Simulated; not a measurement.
Wanted: the native input for a run.

```
Task                                : band structure
Functional                          : PBEsol
Potentials or basis                 : built-in PAW
Cutoff                              : 420 eV (not typed: the program's choice for these potentials)
k mesh                              : 7 × 10 × 10
Occupations                         : fermi-dirac, width 0.05 eV
Spin                                : no spin polarisation
Hubbard terms                       : Ti d U = 3 eV
Path                                : [["G", "X", "S", "R", "A", "Z", "G", "Y", "X1", "A1", "T", "Y"], ["Z", "T"]]
Points for each segment of the path : 14
Hubbard projectors                  : ortho-atomic (the default)
Double counting                     : fll (the default)
```

TiSi:

```
Ti Si
1.0
     3.79895    0.00000    0.00000
     0.00000    1.80670    2.13948
     0.00000   -1.80670    2.13948
Ti Si
1 1
Direct
  0.00000 0.04484 0.04484
  0.50000 0.55666 0.55666
```

The cell comes from a database or a generator and needn't be the stable form of this composition.

These files were run (other wordings do the same):

input.yaml

```yaml
crystal:
  lattice:
    - [3.798949, 0.0, 0.0]
    - [0.0, 1.806697, 2.139481]
    - [0.0, -1.806697, 2.139481]
  atoms:
    - { symbol: Ti, position: [0.0, 0.044836, 0.044836] }
    - { symbol: Si, position: [0.5, 0.556664, 0.556664] }
hamiltonian:
  xc: pbesol
  pseudopotentials: { kind: paw }
  hubbard: { sites: [{ species: Ti, l: d, u_eff: 3.0 }] }
kpoints:
  mp_grid: { grid: [7, 10, 10] }
  band_path:
    path:
      - [[0.0, 0.0, 0.0], [0.0, 0.428276372, -0.428276372], [0.0, 0.0, -0.5], [-0.5, 0.0, -0.5], [-0.5, 0.428276372, -0.428276372], [-0.5, 0.0, 0.0], [0.0, 0.0, 0.0], [0.0, -0.5, -0.5], [0.0, -0.428276372, -0.571723628], [-0.5, -0.428276372, -0.571723628], [-0.5, -0.5, -0.5], [0.0, -0.5, -0.5]]
      - [[-0.5, 0.0, 0.0], [-0.5, -0.5, -0.5]]
    npoints: 14
scf:
  occupations: { method: fermi_dirac, width: 0.05 }
  n_extra_bands: 6
output:
  forces: true
  stress: true
  eigenvalues: true
  fatbands: false
```

Potentials or basis: built-in PAW.

Command:

```bash
$ dft run input.yaml --threads 2 --pin off --max-ram 5632MiB --backend cpu --events-out ev --progress --plain --runs-dir out
```

It gave:

| Item | Value |
| --- | --- |
| Pressure | 0.0 GPa |
| Largest force | 0.052 eV/Å |
| Band gap on the k mesh | none (metal or under the smearing width) |

Caveat: U without spin polarisation on a metal has little footing; the PAW data sets come from PBE, with cores solved anew for the run's functional, which leaves a small shift of forces and pressure; the U is typed as a test and isn't derived for this compound.

Wall time 5.8 s on 2 threads of Arm Neoverse V2, with other jobs on the host, peak memory 0.35 GiB.
